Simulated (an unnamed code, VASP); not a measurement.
**CuCl in VASP and in the unnamed code**

```
CELL_PARAMETERS angstrom
1.90530 1.10002 3.05433
-1.90530 1.10002 3.05433
0.00000 -2.20005 3.05433
ATOMIC_POSITIONS crystal
Cu 0.01131 0.01131 0.01131
Cl 0.75569 0.75569 0.75569
```

The cell is a database's computed one.

Alike in both runs: task single point; functional PBEsol; k mesh 12 × 12 × 12; occupations gaussian, width 0.05 eV; no spin polarisation.

|  | VASP | unnamed code |
| --- | --- | --- |
| version | VASP 6.6.1 | unnamed code |
| potentials or method | VASP PAW PBE potentials, release 64 (Cu, Cl) | scalar-relativistic, plane waves, PAW |
| plane-wave cutoff (eV) | 520 | 420 |
| valence electrons in the cell | 18 | 26 |

VASP gave:

| Quantity | Value |
| --- | --- |
| gap on the k mesh at the Fermi level (eV) | 0.47 |
| least direct gap on the mesh (eV) | 0.47 |
| pressure (GPa) | -1.9 |
| largest component of the traceless stress (GPa) | 0.25 |
| rms of the force components (eV/Å) | 0.013 |

Q: Estimate the unnamed code's values.

A: gap on the k mesh at the Fermi level (eV): 0.47; least direct gap on the mesh (eV): 0.47; pressure (GPa): -2.1; largest component of the traceless stress (GPa): 0.28; rms of the force components (eV/Å): 0.014.

Atom by atom the forces differ by 0.000 eV/Å (rms over components). With one functional, cell and mesh, what is left measures potentials, basis and numerics. The two sets of potentials don't hold the same shells in valence.

Caveats: the PAW data sets were made with another functional, which shifts forces and pressure a little (VASP). A k mesh can miss the band edges. A hybrid or GW would open this gap; PBEsol tends to underestimate it.

Run times:

- unnamed code: 31 s of wall time on 1 thread of an Arm Neoverse N1, started by `dft run input.yaml --threads 1 --pin off --max-ram 1228MiB --backend cpu --events-out ev --progress --plain --runs-dir out`.

Each run was timed once on a shared host, so it is rough. A run may also have computed things that aren't shown. The unnamed code was a development build. These times show the scale of the cost.
